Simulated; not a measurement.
A plane-wave DFT run (scalar-relativistic PAW potentials unless the input names others): input and command.

```yaml
crystal:
  lattice:
    - [4.1858477161, 0.0, 0.0]
    - [0.0, 4.1858477161, 0.0]
    - [0.0, 0.0, 4.1858477161]
  atoms:
    - { symbol: Xx, position: [0.0, 0.0, 0.0] }
    - { symbol: Al, position: [0.5, 0.0, 0.5] }
    - { symbol: Al, position: [0.0, 0.5, 0.5] }
    - { symbol: Al, position: [0.5, 0.5, 0.0] }
basis:
  ecutwfc: 420
kpoints:
  mp_grid: { grid: [10, 10, 10] }
hamiltonian:
  xc: pbe
scf:
  occupations: { method: gaussian, width: 0.1 }
  max_iter: 100
output:
  forces: true
  eigenvalues: true
  stress: true
```

```bash
dft run input.yaml --threads 1 --pin off --max-ram 2560MiB --backend cpu --events-out ev --progress --plain --runs-dir out
```

Q: Will this input run?

A: The program refuses it, because of an unknown element (crystal.atoms[0].symbol: "Sc" → "Xx"). With the sound run's settings it is accepted.

Abridged log:
```
Error: YAML parse error: error: line 7 column 17: `Xx` is not an element symbol (H … Og, case-exact)
 --> <input>:7:17
  |
5 |     - [0.0, 0.0, 4.1858477161]
6 |   atoms:
7 |     - { symbol: Xx, position: [0.0, 0.0, 0.0] }
  |                 ^ `Xx` is not an element symbol (H … Og, case-exact)
8 |     - { symbol: Al, position: [0.5, 0.0, 0.5] }
9 |     - { symbol: Al, position: [0.0, 0.5, 0.5] }
  |
```